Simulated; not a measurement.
# BCl3: the band gap up the ladder of functionals

An exercise on one series of results from a longer session: the logs are not shown, and one member is left open.

Program: an electronic-structure code. PAW datasets, plane waves. Calculated at 0 K for a non-magnetic cell.

**The cell**

The cell was relaxed beforehand with r2SCAN+rVV10.

It is hexagonal, P6_3/m (No. 176); conventional cell a = 6.006 Å, c = 6.353 Å, 24.81 Å³ an atom. Around B lie 3 Cl at 1.74 Å; around Cl lie 1 B at 1.74 Å.

Coordinates:

```cif
data_structure
_symmetry_space_group_name_H-M 'P6_3/m'
_symmetry_Int_Tables_number 176
_cell_length_a 6.0062
_cell_length_b 6.0062
_cell_length_c 6.3529
_cell_angle_alpha 90.000
_cell_angle_beta 90.000
_cell_angle_gamma 120.000
_cell_volume 198.47
loop_
_atom_site_label
_atom_site_type_symbol
_atom_site_symmetry_multiplicity
_atom_site_Wyckoff_symbol
_atom_site_fract_x
_atom_site_fract_y
_atom_site_fract_z
_atom_site_occupancy
B1 B 2 c 0.33333 0.66667 0.25000 1
Cl1 Cl 6 h 0.31567 0.94719 0.25000 1
```

The first run:

Contents of input.yaml:

```yaml
crystal:
  lattice:
    - [6.0062228241, 0.0, 0.0]
    - [-3.0031114121, 5.2015415464, 0.0]
    - [0.0, 0.0, 6.352859898]
  atoms:
    - { symbol: B, position: [0.3333333333, 0.6666666667, 0.25] }
    - { symbol: B, position: [0.6666666667, 0.3333333333, 0.75] }
    - { symbol: Cl, position: [0.3156727319, -0.0528051865, 0.25] }
    - { symbol: Cl, position: [0.3684779184, 0.3156727319, 0.75] }
    - { symbol: Cl, position: [0.0528051865, 0.3684779184, 0.25] }
    - { symbol: Cl, position: [0.6843272681, 0.0528051865, 0.75] }
    - { symbol: Cl, position: [0.6315220816, 0.6843272681, 0.25] }
    - { symbol: Cl, position: [-0.0528051865, 0.6315220816, 0.75] }
kpoints:
  mp_grid: { grid: [6, 6, 4] }
  band_path:
    path:
      - [[0.0, 0.0, 0.0], [0.5, 4.056867988744e-17, 1.263806247258e-18], [0.3333333333333, 0.3333333333333, 2.527612494503e-18], [0.0, 0.0, 0.0], [3.334179226865e-46, 1.679505211892e-34, 0.5], [0.5, 4.141002390373e-17, 0.5], [0.3333333333333, 0.3333333333333, 0.5], [3.334179226865e-46, 1.679505211892e-34, 0.5]]
      - [[0.5, 4.141002390373e-17, 0.5], [0.5, 4.056867988744e-17, 1.263806247258e-18]]
      - [[0.3333333333333, 0.3333333333333, 0.5], [0.3333333333333, 0.3333333333333, 2.527612494503e-18]]
    npoints: 10
hamiltonian:
  xc: pbe
scf:
  occupations: { method: fermi_dirac, width: 0.02 }
  n_extra_bands: 6
output:
  forces: true
  stress: true
  eigenvalues: true
```

The run is started by

```sh
$ dft run input.yaml --threads 2 --pin off --max-ram 29491MiB --backend cpu --events-out ev --progress --plain --runs-dir out
```

Steps of the session up to this table: PBE band path; r2SCAN; HSE06; PBE0.

One table of the session follows, with a row left open; its other results are not shown here.

| level | gap (eV) |
| --- | --- |
| PBE | 4.44 |
| r2SCAN | 4.97 |
| HSE06 | ? |
| PBE0 | 6.69 |

Estimate the missing values for HSE06.

The run gave: gap (eV): 5.91. In the column «gap (eV)» it lies between r2SCAN (4.97) and PBE0 (6.69).

Meshes: PBE 6×6×4, r2SCAN 6×6×4, HSE06 6×6×2, PBE0 6×6×2

Against HSE06, PBE is short by 1.47 eV, at 75 % of it, and r2SCAN 84 %. PBE0 lies 0.78 eV above HSE06, which differs from it by screening the long-range exchange.

Caveats from the session: Warnings in the runs' records: stress exchange threshold loose, stress scf threshold loose.

Wall-clock times with 8 atoms in the input: r2SCAN single point, 8.8 s on 2 threads; PBE band structure, 9.4 s on 2 threads; HSE06 single point, 92 s on one NVIDIA H100 GPU, with 2 threads; PBE0 single point, 1.7 min on one NVIDIA H100 GPU, with 2 threads. They ran on 2 threads of AMD EPYC 7R13 (Zen 3), plus one NVIDIA H100 GPU for 2 of the runs. Each time covers all that its run computed. The hosts were shared with other jobs. The program was a development build.
